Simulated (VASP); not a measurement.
The system is FeBiO3.

```xyz
10
Lattice="2.7938 1.6130 4.6223 -2.7938 1.6130 4.6223 0.0000 -3.2260 4.6223" Properties=species:S:1:pos:R:3 pbc="T T T"
Bi    0.0000    0.0000    6.9335
Bi    0.0000    0.0000    0.0000
Fe    0.0000    0.0000    3.8661
Fe    0.0000    0.0000   10.7996
O     1.2712   -2.0856    7.5672
O    -2.4418   -0.0581    7.5672
O     1.1706    2.1437    7.5672
O    -1.1706   -1.0823    5.2561
O     1.5226   -0.4726    5.2561
O    -0.3520    1.5549    5.2561
```

| Quantity | Value |
| --- | --- |
| Program | VASP 6.6.1 |
| Task | relaxation of cell and atoms |
| Functional | PBE |
| Potentials or basis | VASP PAW PBE potentials, release 64 (Bi_d, Fe, O) |
| Cutoff | 600 eV |
| k mesh | 5 × 5 × 5 |
| Occupations | fermi-dirac, width 0.05 eV |
| Spin | collinear spin, ferromagnetic start |
| Starting moments | [0.0, 0.0, 3.0, 3.0, 0.0, 0.0, 0.0, 0.0, 0.0, 0.0] μB |

At the start: pressure 1.6 GPa; volume 12.50 Å³/atom.

Q: Where does the relaxation end?

A: Over 13 steps the energy falls by 5.2 meV/atom and the volume is 12.51 Å³/atom (+0.1 %); space group R3c (No. 161, to 0.05 Å); moment 8.18 μB per cell.

The path:
```csv
step,energy change (eV),largest force (eV/Å),pressure (GPa),volume (Å³)
1,0.0000,0.4537,1.64,124.98
2,-0.0288,0.1483,-1.62,127.31
3,-0.0297,0.1878,-1.19,126.97
4,-0.0424,0.0930,-0.18,126.01
5,-0.0429,0.1081,0.08,125.78
6,-0.0464,0.0754,0.02,125.69
7,-0.0490,0.0400,-0.12,125.51
8,-0.0503,0.0397,0.13,125.25
9,-0.0506,0.0621,0.38,124.99
10,-0.0512,0.0472,0.22,125.08
11,-0.0517,0.0425,-0.08,125.24
12,-0.0521,0.0288,-0.05,125.21
13,-0.0524,0.0031,0.00,125.14
```

Final structure:
```
Bi Fe O
1.0
     2.79078    1.61126    4.63810
    -2.79078    1.61126    4.63810
     0.00000   -3.22252    4.63810
Bi Fe O
2 2 6
Direct
  0.50191 0.50191 0.50191
  0.00191 0.00191 0.00191
  0.28176 0.28176 0.28176
  0.78176 0.78176 0.78176
  0.55764 0.10728 0.96731
  0.10728 0.96731 0.55764
  0.96731 0.55764 0.10728
  0.05764 0.46731 0.60728
  0.60728 0.05764 0.46731
  0.46731 0.60728 0.05764
```

Caveat: only a ferromagnetic start was run, and an antiferromagnetic order may lie lower in energy.

The PBE cell relaxation behind this (10 atoms in its input) took 1.7 h on one MPI rank of AMD EPYC 7R43 (Zen 3). Command: `mpirun -np 1 vasp_std > vasp.out`. The host was shared with other jobs, which can slow a run.
